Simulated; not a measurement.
# Point defect: Na interstitial in BN

Computed with DFT PBE+D3(BJ), scalar-relativistic, plane waves, PAW. Run with 420 eV cutoff, 2×2×2 k-mesh, shifted by half a step, Gaussian smearing of 0.01 eV, collinear spin in charge 0 alone.

Host crystal, relaxed:

```cif
data_structure
_symmetry_space_group_name_H-M 'P 1'
_symmetry_Int_Tables_number 1
_cell_length_a 3.5986
_cell_length_b 3.5986
_cell_length_c 3.5986
_cell_angle_alpha 40.756
_cell_angle_beta 40.756
_cell_angle_gamma 40.756
_cell_volume 17.92
loop_
_atom_site_label
_atom_site_type_symbol
_atom_site_fract_x
_atom_site_fract_y
_atom_site_fract_z
_atom_site_occupancy
B1 B 0.99970 0.99970 0.99970 1
N1 N 0.33274 0.33274 0.33274 1
```

Supercell of 48 atoms, rows in host cell vectors: -3 2 2; -3 3 -1; -3 -1 3. Atoms relax at the host's cell, keeping the symmetry that the supercell leaves at the site. The cell is small, so energies carry finite-size errors of tenths of an eV. The host's Kohn–Sham gap is 4.16 eV.

Starting moments were lost in some runs.

Defect: Na interstitial at (0.188, 0.500, 0.812) of the host cell, charge +1.

Problem. Give the relaxed supercell.

Solution.
```
B N Na
1.0
    -6.26528   -3.61726    3.29488
    -7.51834    1.44691   -3.29488
    -2.50611   -7.23453   -3.29488
B N Na
24 24 1
Direct
  0.99651 0.00003 0.00162
  0.82462 0.79502 0.04725
  0.82463 0.04565 0.79661
  0.65131 0.59065 0.09371
  0.16635 0.20620 0.95773
  0.62253 0.86106 0.86265
  0.18942 0.44214 0.69444
  0.65132 0.09211 0.59224
  0.18941 0.69286 0.44374
  0.16635 0.95614 0.20780
  0.49079 0.37888 0.13037
  0.45598 0.64764 0.90293
  0.02073 0.23413 0.73697
  0.45599 0.90133 0.64923
  0.06876 0.45456 0.45615
  0.49080 0.12877 0.38047
  0.02072 0.73539 0.23574
  0.32445 0.41959 0.92117
  0.32013 0.67205 0.67364
  0.85566 0.27430 0.52662
  0.32445 0.91958 0.42119
  0.85565 0.52503 0.27590
  0.67031 0.32880 0.33039
  0.32848 0.16713 0.16872
  0.15367 0.52687 0.52847
  0.98539 0.31911 0.57080
  0.98537 0.56922 0.32071
  0.77614 0.13795 0.63933
  0.27713 0.76173 0.51388
  0.79543 0.37545 0.37704
  0.27376 0.01393 0.26579
  0.77614 0.63774 0.13954
  0.27376 0.26420 0.01552
  0.27714 0.51229 0.76332
  0.57177 0.95360 0.70471
  0.60562 0.18164 0.43373
  0.12398 0.79480 0.29714
  0.60561 0.43214 0.18324
  0.10641 0.05621 0.05780
  0.57175 0.70312 0.95521
  0.12399 0.29554 0.79638
  0.42362 0.98295 0.48444
  0.43755 0.22439 0.22599
  0.94452 0.84464 0.09700
  0.42362 0.48285 0.98455
  0.94453 0.09540 0.84623
  0.75246 0.90334 0.90494
  0.40625 0.74362 0.74522
  0.77568 0.63990 0.64151
```
Around the defect: 1 B at 2.19 Å, 3 N at 2.40 Å, 3 B at 2.44 Å, 1 N at 2.45 Å, 2 N at 2.46 Å. The run ended with a moment of 0.00 μB (no spin polarisation).

Wall time of the runs, where recorded: PBE+D3(BJ) single point (48 atoms), 15 s; PBE+D3(BJ) relaxation (2 runs, 49 atoms), 57 s to 7 min each. They ran on 4 threads of Arm Neoverse V1. Launch command: `dft run input.yaml --threads 4 --pin off --max-ram 6144MiB --backend cpu --events-out ev --progress --plain --runs-dir out`. Each time covers all that its run computed. The machines were shared with other jobs. The program was a development build.
